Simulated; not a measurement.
## GaAs, one cell by several methods

```
Ga As
1.0
     0.02827    2.82685    2.82685
     2.82685    0.02827    2.82685
     2.85512    2.85512    0.00000
Ga As
1 1
Direct
  0.00000 0.00000 0.00000
  0.75000 0.75000 0.75000
```

Atom numbers follow the list: Ga1, As2.

The conventional cell has a = 3.958 Å, b = 4.038 Å, c = 5.654 Å, α = 90.00°, β = 90.00°, γ = 90.00°. Around Ga (atom 1) lie 4 As at 2.43 to 2.46 Å. As (atom 2) has 4 Ga at 2.43 to 2.46 Å as nearest neighbours.

The cell is COD entry 9008845, as deposited and not checked against the literature; nothing was relaxed. The listed cell was then made from it by scaling, straining or moving an atom.

Levels of theory: DFT, PBE, PAW with the program's default frozen-core files, scalar-relativistic; DFT, PBE, all-electron PAW with datasets made for the crystal, scalar-relativistic; DFT, PBE, all-electron LAPW, scalar-relativistic.

For PAW: a Γ-centred 10×10×10 k mesh, Fermi–Dirac smearing of 0.08 eV, cutoff 420 eV, no spin polarisation. The crystal-made all-electron datasets (AE datasets) take a cutoff of 220 eV at this cell. LAPW targets a basis error of 1 meV/atom. The runs share mesh, smearing and spin set-up. Plane-wave (PAW) pressures include the program's estimate of the Pulay term.

Stress and pressure are positive in compression.

The change that made this cell: xy engineering shear strain of +2 %.

```json
{"quantity": "pressure (GPa)", "PAW": "3.34", "AE datasets": "3.33", "LAPW": "3.34"}
{"quantity": "stress xy (GPa)", "PAW": "-1.57", "AE datasets": "-1.57", "LAPW": "-1.57"}
{"quantity": "force on Ga1, z (eV/Å)", "PAW": "-0.158", "AE datasets": "-0.158", "LAPW": "-0.158"}
{"quantity": "force on As2, z (eV/Å)", "PAW": "0.158", "AE datasets": "0.158", "LAPW": "0.158"}
{"quantity": "band gap (eV)", "PAW": "0.482", "AE datasets": "0.488", "LAPW": "0.487"}
```

PAW's pressure differs from the LAPW value by about 0.01 GPa or less.

Run times: 3 timed runs behind this (inputs of 2 atoms) needed 13 to 84 s of wall time each, on one thread (processor not recorded). The program was a development build.
